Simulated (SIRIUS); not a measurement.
# Cu (Fm-3m) in SIRIUS: further runs, part 2 of 2

SIRIUS 7.12.0. Earlier steps stand in the parts before.

## Step 4: Equation of state, AM05, 11.57 Å³/atom (volume scaled by 0.98)

Input file sirius.json:

```json
{
  "control": {
    "processing_unit": "cpu",
    "std_evp_solver_name": "lapack",
    "gen_evp_solver_name": "lapack",
    "verbosity": 2,
    "print_forces": false,
    "ortho_rf": true,
    "use_second_variation": true,
    "rmt_max": 3.0,
    "num_bands_to_print": 18,
    "save_wf": true
  },
  "parameters": {
    "electronic_structure_method": "full_potential_lapwlo",
    "xc_functionals": ["XC_GGA_X_AM05", "XC_GGA_C_AM05"],
    "core_relativity": "dirac",
    "valence_relativity": "iora",
    "num_fv_states": 18,
    "smearing": "fermi_dirac",
    "smearing_width": 0.0018374661,
    "pw_cutoff": 20,
    "gk_cutoff": 3.78,
    "lmax_apw": 10,
    "lmax_rho": 8,
    "lmax_pot": 8,
    "num_mag_dims": 0,
    "auto_rmt": 0,
    "ngridk": [13, 13, 13],
    "shiftk": [0, 0, 0],
    "num_dft_iter": 80,
    "energy_tol": 1e-07,
    "density_tol": 1e-05,
    "use_symmetry": true
  },
  "settings": {"tol_ne": 1e-10},
  "iterative_solver": {"type": "exact"},
  "mixer": {"type": "anderson", "beta": 0.5, "max_history": 8},
  "unit_cell": {
    "lattice_vectors": [[0.0, 3.3927552529, 3.3927552529], [3.3927552529, 0.0, 3.3927552529], [3.3927552529, 3.3927552529, 0.0]],
    "atom_types": ["Cu"],
    "atom_files": {"Cu": "Cu.json"},
    "atoms": {"Cu": [[0.0, 0.0, 0.0]]}
  }
}
```

Input file Cu.json:

```json
{
  "name": "copper",
  "symbol": "Cu",
  "number": 29,
  "mass": 63.546,
  "rmin": 1e-06,
  "rmt": 2.33,
  "nrmt": 800,
  "rinf": 15.61,
  "core": "1s2s2p",
  "valence": [
    {"basis": [{"enu": 0.03, "dme": 0, "n": 0, "auto": 0}, {"enu": 0.03, "dme": 1, "n": 0, "auto": 0}]},
    {"l": 0, "n": 1, "basis": [{"enu": 0.13, "dme": 0, "n": 0, "auto": 0}]},
    {"l": 1, "n": 2, "basis": [{"enu": 0.13, "dme": 0, "n": 0, "auto": 0}]},
    {"l": 2, "n": 3, "basis": [{"enu": 0.13, "dme": 0, "n": 0, "auto": 0}]},
    {"l": 3, "n": 4, "basis": [{"enu": 0.13, "dme": 0, "n": 0, "auto": 0}]}
  ],
  "lo": [
    {"l": 0, "basis": [{"enu": 0.13, "dme": 0, "n": 0, "auto": 0}, {"enu": 0.13, "dme": 1, "n": 0, "auto": 0}]},
    {
      "l": 0,
      "basis": [{"enu": -3.8759, "dme": 0, "n": 3, "auto": 1}, {"enu": -3.8759, "dme": 1, "n": 3, "auto": 1}]
    },
    {
      "l": 0,
      "basis": [{"enu": -3.8759, "dme": 1, "n": 3, "auto": 1}, {"enu": 0.13, "dme": 0, "n": 0, "auto": 0}]
    },
    {"l": 0, "basis": [{"enu": 0.13, "dme": 0, "n": 0, "auto": 0}, {"enu": 3.0772, "dme": 0, "n": 0, "auto": 0}]},
    {"l": 1, "basis": [{"enu": 0.13, "dme": 0, "n": 0, "auto": 0}, {"enu": 0.13, "dme": 1, "n": 0, "auto": 0}]},
    {
      "l": 1,
      "basis": [{"enu": -2.3353, "dme": 0, "n": 3, "auto": 1}, {"enu": -2.3353, "dme": 1, "n": 3, "auto": 1}]
    },
    {
      "l": 1,
      "basis": [{"enu": -2.3353, "dme": 1, "n": 3, "auto": 1}, {"enu": 0.13, "dme": 0, "n": 0, "auto": 0}]
    },
    {"l": 1, "basis": [{"enu": 0.13, "dme": 0, "n": 0, "auto": 0}, {"enu": 3.5193, "dme": 0, "n": 0, "auto": 0}]},
    {"l": 2, "basis": [{"enu": 0.13, "dme": 0, "n": 0, "auto": 0}, {"enu": 0.13, "dme": 1, "n": 0, "auto": 0}]},
    {"l": 2, "basis": [{"enu": 0.13, "dme": 1, "n": 0, "auto": 0}, {"enu": 0.13, "dme": 2, "n": 0, "auto": 0}]},
    {"l": 2, "basis": [{"enu": 0.13, "dme": 0, "n": 0, "auto": 0}, {"enu": 3.0035, "dme": 0, "n": 0, "auto": 0}]},
    {"l": 3, "basis": [{"enu": 0.13, "dme": 0, "n": 0, "auto": 0}, {"enu": 0.13, "dme": 1, "n": 0, "auto": 0}]},
    {"l": 3, "basis": [{"enu": 0.13, "dme": 0, "n": 0, "auto": 0}, {"enu": 3.3351, "dme": 0, "n": 0, "auto": 0}]}
  ],
  "free_atom": [... radial grid and density of the free atom, the start of the SCF ...]
}
```

Input file sirius_start.json:

```json
{
  "control": {
    "processing_unit": "cpu",
    "std_evp_solver_name": "lapack",
    "gen_evp_solver_name": "lapack",
    "verbosity": 1,
    "print_forces": false,
    "ortho_rf": true,
    "use_second_variation": true,
    "rmt_max": 3.0,
    "num_bands_to_print": 18,
    "save_wf": false
  },
  "parameters": {
    "electronic_structure_method": "full_potential_lapwlo",
    "xc_functionals": ["XC_LDA_X", "XC_LDA_C_PW"],
    "core_relativity": "dirac",
    "valence_relativity": "iora",
    "num_fv_states": 18,
    "smearing": "fermi_dirac",
    "smearing_width": 0.0055123983,
    "pw_cutoff": 20,
    "gk_cutoff": 3.02,
    "lmax_apw": 10,
    "lmax_rho": 8,
    "lmax_pot": 8,
    "num_mag_dims": 0,
    "auto_rmt": 0,
    "ngridk": [5, 5, 5],
    "shiftk": [0, 0, 0],
    "num_dft_iter": 30,
    "energy_tol": 0.01,
    "density_tol": 0.05,
    "use_symmetry": true
  },
  "settings": {"tol_ne": 1e-10},
  "iterative_solver": {"type": "exact"},
  "mixer": {"type": "anderson", "beta": 0.5, "max_history": 8},
  "unit_cell": {
    "lattice_vectors": [[0.0, 3.3927552529, 3.3927552529], [3.3927552529, 0.0, 3.3927552529], [3.3927552529, 3.3927552529, 0.0]],
    "atom_types": ["Cu"],
    "atom_files": {"Cu": "Cu.json"},
    "atoms": {"Cu": [[0.0, 0.0, 0.0]]}
  }
}
```

On the command line:

```sh
OMP_NUM_THREADS=1 sirius.scf --input=sirius_start.json --output=start.json
OMP_NUM_THREADS=1 sirius.scf --input=sirius.json --output=output.json --task=1
```

Results (log left out):

| Property | Result |
| --- | --- |
| Free energy | -44969.9844 eV |
| Band gap on the k mesh | none (metal or under the smearing width) |
| All electrons inside the program's atomic spheres | Cu 28.17 (radii Cu 2.33 bohr) |

## Step 5: Equation of state, AM05, 11.81 Å³/atom

sirius.json: that of step 4 with these lines changed.

```diff
@@ -39,3 +39,3 @@
   "unit_cell": {
-    "lattice_vectors": [[0.0, 3.3927552529, 3.3927552529], [3.3927552529, 0.0, 3.3927552529], [3.3927552529, 3.3927552529, 0.0]],
+    "lattice_vectors": [[0.0, 3.4156799703, 3.4156799703], [3.4156799703, 0.0, 3.4156799703], [3.4156799703, 3.4156799703, 0.0]],
     "atom_types": ["Cu"],
```

Input file Cu.json:

```json
{
  "name": "copper",
  "symbol": "Cu",
  "number": 29,
  "mass": 63.546,
  "rmin": 1e-06,
  "rmt": 2.33,
  "nrmt": 800,
  "rinf": 15.61,
  "core": "1s2s2p",
  "valence": [
    {"basis": [{"enu": 0.02, "dme": 0, "n": 0, "auto": 0}, {"enu": 0.02, "dme": 1, "n": 0, "auto": 0}]},
    {"l": 0, "n": 1, "basis": [{"enu": 0.12, "dme": 0, "n": 0, "auto": 0}]},
    {"l": 1, "n": 2, "basis": [{"enu": 0.12, "dme": 0, "n": 0, "auto": 0}]},
    {"l": 2, "n": 3, "basis": [{"enu": 0.12, "dme": 0, "n": 0, "auto": 0}]},
    {"l": 3, "n": 4, "basis": [{"enu": 0.12, "dme": 0, "n": 0, "auto": 0}]}
  ],
  "lo": [
    {"l": 0, "basis": [{"enu": 0.12, "dme": 0, "n": 0, "auto": 0}, {"enu": 0.12, "dme": 1, "n": 0, "auto": 0}]},
    {
      "l": 0,
      "basis": [{"enu": -3.8859, "dme": 0, "n": 3, "auto": 1}, {"enu": -3.8859, "dme": 1, "n": 3, "auto": 1}]
    },
    {
      "l": 0,
      "basis": [{"enu": -3.8859, "dme": 1, "n": 3, "auto": 1}, {"enu": 0.12, "dme": 0, "n": 0, "auto": 0}]
    },
    {"l": 0, "basis": [{"enu": 0.12, "dme": 0, "n": 0, "auto": 0}, {"enu": 3.0672, "dme": 0, "n": 0, "auto": 0}]},
    {"l": 1, "basis": [{"enu": 0.12, "dme": 0, "n": 0, "auto": 0}, {"enu": 0.12, "dme": 1, "n": 0, "auto": 0}]},
    {
      "l": 1,
      "basis": [{"enu": -2.3453, "dme": 0, "n": 3, "auto": 1}, {"enu": -2.3453, "dme": 1, "n": 3, "auto": 1}]
    },
    {
      "l": 1,
      "basis": [{"enu": -2.3453, "dme": 1, "n": 3, "auto": 1}, {"enu": 0.12, "dme": 0, "n": 0, "auto": 0}]
    },
    {"l": 1, "basis": [{"enu": 0.12, "dme": 0, "n": 0, "auto": 0}, {"enu": 3.5093, "dme": 0, "n": 0, "auto": 0}]},
    {"l": 2, "basis": [{"enu": 0.12, "dme": 0, "n": 0, "auto": 0}, {"enu": 0.12, "dme": 1, "n": 0, "auto": 0}]},
    {"l": 2, "basis": [{"enu": 0.12, "dme": 1, "n": 0, "auto": 0}, {"enu": 0.12, "dme": 2, "n": 0, "auto": 0}]},
    {"l": 2, "basis": [{"enu": 0.12, "dme": 0, "n": 0, "auto": 0}, {"enu": 2.9935, "dme": 0, "n": 0, "auto": 0}]},
    {"l": 3, "basis": [{"enu": 0.12, "dme": 0, "n": 0, "auto": 0}, {"enu": 0.12, "dme": 1, "n": 0, "auto": 0}]},
    {"l": 3, "basis": [{"enu": 0.12, "dme": 0, "n": 0, "auto": 0}, {"enu": 3.3251, "dme": 0, "n": 0, "auto": 0}]}
  ],
  "free_atom": [... radial grid and density of the free atom, the start of the SCF ...]
}
```

sirius_start.json: that of step 4 with these lines changed.

```diff
@@ -39,3 +39,3 @@
   "unit_cell": {
-    "lattice_vectors": [[0.0, 3.3927552529, 3.3927552529], [3.3927552529, 0.0, 3.3927552529], [3.3927552529, 3.3927552529, 0.0]],
+    "lattice_vectors": [[0.0, 3.4156799703, 3.4156799703], [3.4156799703, 0.0, 3.4156799703], [3.4156799703, 3.4156799703, 0.0]],
     "atom_types": ["Cu"],
```

On the command line:

```sh
OMP_NUM_THREADS=1 sirius.scf --input=sirius_start.json --output=start.json
OMP_NUM_THREADS=1 sirius.scf --input=sirius.json --output=output.json --task=1
```

Results (log left out):

- Free energy: -44969.9761 eV
- Band gap on the k mesh: none (metal or under the smearing width)
- All electrons inside the program's atomic spheres: Cu 28.14 (radii Cu 2.33 bohr)

## Step 6: Equation of state, AM05, 12.05 Å³/atom (volume scaled by 1.02)

sirius.json: that of step 5 with these lines changed.

```diff
@@ -39,3 +39,3 @@
   "unit_cell": {
-    "lattice_vectors": [[0.0, 3.4156799703, 3.4156799703], [3.4156799703, 0.0, 3.4156799703], [3.4156799703, 3.4156799703, 0.0]],
+    "lattice_vectors": [[0.0, 3.4383010266, 3.4383010266], [3.4383010266, 0.0, 3.4383010266], [3.4383010266, 3.4383010266, 0.0]],
     "atom_types": ["Cu"],
```

Input file Cu.json:

```json
{
  "name": "copper",
  "symbol": "Cu",
  "number": 29,
  "mass": 63.546,
  "rmin": 1e-06,
  "rmt": 2.33,
  "nrmt": 800,
  "rinf": 15.61,
  "core": "1s2s2p",
  "valence": [
    {"basis": [{"enu": 0.01, "dme": 0, "n": 0, "auto": 0}, {"enu": 0.01, "dme": 1, "n": 0, "auto": 0}]},
    {"l": 0, "n": 1, "basis": [{"enu": 0.11, "dme": 0, "n": 0, "auto": 0}]},
    {"l": 1, "n": 2, "basis": [{"enu": 0.11, "dme": 0, "n": 0, "auto": 0}]},
    {"l": 2, "n": 3, "basis": [{"enu": 0.11, "dme": 0, "n": 0, "auto": 0}]},
    {"l": 3, "n": 4, "basis": [{"enu": 0.11, "dme": 0, "n": 0, "auto": 0}]}
  ],
  "lo": [
    {"l": 0, "basis": [{"enu": 0.11, "dme": 0, "n": 0, "auto": 0}, {"enu": 0.11, "dme": 1, "n": 0, "auto": 0}]},
    {
      "l": 0,
      "basis": [{"enu": -3.8959, "dme": 0, "n": 3, "auto": 1}, {"enu": -3.8959, "dme": 1, "n": 3, "auto": 1}]
    },
    {
      "l": 0,
      "basis": [{"enu": -3.8959, "dme": 1, "n": 3, "auto": 1}, {"enu": 0.11, "dme": 0, "n": 0, "auto": 0}]
    },
    {"l": 0, "basis": [{"enu": 0.11, "dme": 0, "n": 0, "auto": 0}, {"enu": 3.0572, "dme": 0, "n": 0, "auto": 0}]},
    {"l": 1, "basis": [{"enu": 0.11, "dme": 0, "n": 0, "auto": 0}, {"enu": 0.11, "dme": 1, "n": 0, "auto": 0}]},
    {
      "l": 1,
      "basis": [{"enu": -2.3553, "dme": 0, "n": 3, "auto": 1}, {"enu": -2.3553, "dme": 1, "n": 3, "auto": 1}]
    },
    {
      "l": 1,
      "basis": [{"enu": -2.3553, "dme": 1, "n": 3, "auto": 1}, {"enu": 0.11, "dme": 0, "n": 0, "auto": 0}]
    },
    {"l": 1, "basis": [{"enu": 0.11, "dme": 0, "n": 0, "auto": 0}, {"enu": 3.4993, "dme": 0, "n": 0, "auto": 0}]},
    {"l": 2, "basis": [{"enu": 0.11, "dme": 0, "n": 0, "auto": 0}, {"enu": 0.11, "dme": 1, "n": 0, "auto": 0}]},
    {"l": 2, "basis": [{"enu": 0.11, "dme": 1, "n": 0, "auto": 0}, {"enu": 0.11, "dme": 2, "n": 0, "auto": 0}]},
    {"l": 2, "basis": [{"enu": 0.11, "dme": 0, "n": 0, "auto": 0}, {"enu": 2.9835, "dme": 0, "n": 0, "auto": 0}]},
    {"l": 3, "basis": [{"enu": 0.11, "dme": 0, "n": 0, "auto": 0}, {"enu": 0.11, "dme": 1, "n": 0, "auto": 0}]},
    {"l": 3, "basis": [{"enu": 0.11, "dme": 0, "n": 0, "auto": 0}, {"enu": 3.3151, "dme": 0, "n": 0, "auto": 0}]}
  ],
  "free_atom": [... radial grid and density of the free atom, the start of the SCF ...]
}
```

sirius_start.json: that of step 5 with these lines changed.

```diff
@@ -39,3 +39,3 @@
   "unit_cell": {
-    "lattice_vectors": [[0.0, 3.4156799703, 3.4156799703], [3.4156799703, 0.0, 3.4156799703], [3.4156799703, 3.4156799703, 0.0]],
+    "lattice_vectors": [[0.0, 3.4383010266, 3.4383010266], [3.4383010266, 0.0, 3.4383010266], [3.4383010266, 3.4383010266, 0.0]],
     "atom_types": ["Cu"],
```

Potentials or basis: all-electron FP-LAPW, apw+lo standard.

On the command line:

```sh
OMP_NUM_THREADS=1 sirius.scf --input=sirius_start.json --output=start.json
OMP_NUM_THREADS=1 sirius.scf --input=sirius.json --output=output.json --task=1
```

It converged, with:

- Free energy: -44969.9639 eV
- Band gap on the k mesh: none (metal or under the smearing width)
- All electrons inside the program's atomic spheres: Cu 28.12 (radii Cu 2.33 bohr)

## Step 7: Equation of state, AM05, 12.28 Å³/atom (volume scaled by 1.04)

sirius.json: that of step 6 with these lines changed.

```diff
@@ -39,3 +39,3 @@
   "unit_cell": {
-    "lattice_vectors": [[0.0, 3.4383010266, 3.4383010266], [3.4383010266, 0.0, 3.4383010266], [3.4383010266, 3.4383010266, 0.0]],
+    "lattice_vectors": [[0.0, 3.4606282823, 3.4606282823], [3.4606282823, 0.0, 3.4606282823], [3.4606282823, 3.4606282823, 0.0]],
     "atom_types": ["Cu"],
```

Cu.json is that of step 6.

sirius_start.json: that of step 6 with these lines changed.

```diff
@@ -39,3 +39,3 @@
   "unit_cell": {
-    "lattice_vectors": [[0.0, 3.4383010266, 3.4383010266], [3.4383010266, 0.0, 3.4383010266], [3.4383010266, 3.4383010266, 0.0]],
+    "lattice_vectors": [[0.0, 3.4606282823, 3.4606282823], [3.4606282823, 0.0, 3.4606282823], [3.4606282823, 3.4606282823, 0.0]],
     "atom_types": ["Cu"],
```

On the command line:

```sh
OMP_NUM_THREADS=1 sirius.scf --input=sirius_start.json --output=start.json
OMP_NUM_THREADS=1 sirius.scf --input=sirius.json --output=output.json --task=1
```

Results (log left out):

```yaml
Free_energy: -44969.9481 eV
Band_gap_on_the_k_mesh: none (metal or under the smearing width)
All_electrons_inside_the_program's_atomic_spheres: Cu 28.09 (radii Cu 2.33 bohr)
```

## Step 8: Equation of state, AM05, 12.52 Å³/atom (volume scaled by 1.06)

sirius.json: that of step 7 with these lines changed.

```diff
@@ -39,3 +39,3 @@
   "unit_cell": {
-    "lattice_vectors": [[0.0, 3.4606282823, 3.4606282823], [3.4606282823, 0.0, 3.4606282823], [3.4606282823, 3.4606282823, 0.0]],
+    "lattice_vectors": [[0.0, 3.4826710949, 3.4826710949], [3.4826710949, 0.0, 3.4826710949], [3.4826710949, 3.4826710949, 0.0]],
     "atom_types": ["Cu"],
```

Input file Cu.json:

```json
{
  "name": "copper",
  "symbol": "Cu",
  "number": 29,
  "mass": 63.546,
  "rmin": 1e-06,
  "rmt": 2.33,
  "nrmt": 800,
  "rinf": 15.61,
  "core": "1s2s2p",
  "valence": [
    {"basis": [{"enu": 0.0, "dme": 0, "n": 0, "auto": 0}, {"enu": 0.0, "dme": 1, "n": 0, "auto": 0}]},
    {"l": 0, "n": 1, "basis": [{"enu": 0.1, "dme": 0, "n": 0, "auto": 0}]},
    {"l": 1, "n": 2, "basis": [{"enu": 0.1, "dme": 0, "n": 0, "auto": 0}]},
    {"l": 2, "n": 3, "basis": [{"enu": 0.1, "dme": 0, "n": 0, "auto": 0}]},
    {"l": 3, "n": 4, "basis": [{"enu": 0.1, "dme": 0, "n": 0, "auto": 0}]}
  ],
  "lo": [
    {"l": 0, "basis": [{"enu": 0.1, "dme": 0, "n": 0, "auto": 0}, {"enu": 0.1, "dme": 1, "n": 0, "auto": 0}]},
    {
      "l": 0,
      "basis": [{"enu": -3.9059, "dme": 0, "n": 3, "auto": 1}, {"enu": -3.9059, "dme": 1, "n": 3, "auto": 1}]
    },
    {"l": 0, "basis": [{"enu": -3.9059, "dme": 1, "n": 3, "auto": 1}, {"enu": 0.1, "dme": 0, "n": 0, "auto": 0}]},
    {"l": 0, "basis": [{"enu": 0.1, "dme": 0, "n": 0, "auto": 0}, {"enu": 3.0472, "dme": 0, "n": 0, "auto": 0}]},
    {"l": 1, "basis": [{"enu": 0.1, "dme": 0, "n": 0, "auto": 0}, {"enu": 0.1, "dme": 1, "n": 0, "auto": 0}]},
    {
      "l": 1,
      "basis": [{"enu": -2.3653, "dme": 0, "n": 3, "auto": 1}, {"enu": -2.3653, "dme": 1, "n": 3, "auto": 1}]
    },
    {"l": 1, "basis": [{"enu": -2.3653, "dme": 1, "n": 3, "auto": 1}, {"enu": 0.1, "dme": 0, "n": 0, "auto": 0}]},
    {"l": 1, "basis": [{"enu": 0.1, "dme": 0, "n": 0, "auto": 0}, {"enu": 3.4893, "dme": 0, "n": 0, "auto": 0}]},
    {"l": 2, "basis": [{"enu": 0.1, "dme": 0, "n": 0, "auto": 0}, {"enu": 0.1, "dme": 1, "n": 0, "auto": 0}]},
    {"l": 2, "basis": [{"enu": 0.1, "dme": 1, "n": 0, "auto": 0}, {"enu": 0.1, "dme": 2, "n": 0, "auto": 0}]},
    {"l": 2, "basis": [{"enu": 0.1, "dme": 0, "n": 0, "auto": 0}, {"enu": 2.9735, "dme": 0, "n": 0, "auto": 0}]},
    {"l": 3, "basis": [{"enu": 0.1, "dme": 0, "n": 0, "auto": 0}, {"enu": 0.1, "dme": 1, "n": 0, "auto": 0}]},
    {"l": 3, "basis": [{"enu": 0.1, "dme": 0, "n": 0, "auto": 0}, {"enu": 3.3051, "dme": 0, "n": 0, "auto": 0}]}
  ],
  "free_atom": [... radial grid and density of the free atom, the start of the SCF ...]
}
```

sirius_start.json: that of step 7 with these lines changed.

```diff
@@ -39,3 +39,3 @@
   "unit_cell": {
-    "lattice_vectors": [[0.0, 3.4606282823, 3.4606282823], [3.4606282823, 0.0, 3.4606282823], [3.4606282823, 3.4606282823, 0.0]],
+    "lattice_vectors": [[0.0, 3.4826710949, 3.4826710949], [3.4826710949, 0.0, 3.4826710949], [3.4826710949, 3.4826710949, 0.0]],
     "atom_types": ["Cu"],
```

On the command line:

```sh
OMP_NUM_THREADS=1 sirius.scf --input=sirius_start.json --output=start.json
OMP_NUM_THREADS=1 sirius.scf --input=sirius.json --output=output.json --task=1
```

Results (log left out):

```
Free energy                                       : -44969.9297 eV
Band gap on the k mesh                            : none (metal or under the smearing width)
All electrons inside the program's atomic spheres : Cu 28.07 (radii Cu 2.33 bohr)
```

## Step 9: Equation of state, AM05

Potentials or basis: all-electron FP-LAPW, apw+lo standard.

This step only gathers the single runs of the series.

What came out:

- Equilibrium volume: 11.27 Å³/atom
- Bulk modulus: 172 GPa
- Pressure derivative of the bulk modulus: 5.6

Energy against volume, from the lowest point:
| volume (Å³/atom) | energy (meV/atom) |
| --- | --- |
| 11.102 | 1.20 |
| 11.338 | 0.00 |
| 11.574 | 4.08 |
| 11.810 | 12.35 |
| 12.047 | 24.62 |
| 12.283 | 40.36 |
| 12.519 | 58.80 |

## Step 10: The reference run

An earlier run on the cell as given: functional PBEsol; potentials or basis all-electron FP-LAPW; cutoff 194 eV; basis apw+lo standard; k mesh 13 × 13 × 13; occupations fermi-dirac, width 0.05 eV; no spin polarisation.

* Band gap on the k mesh: none (metal or under the smearing width)
* All electrons inside the program's atomic spheres: Cu 28.14 (radii Cu 2.33 bohr)
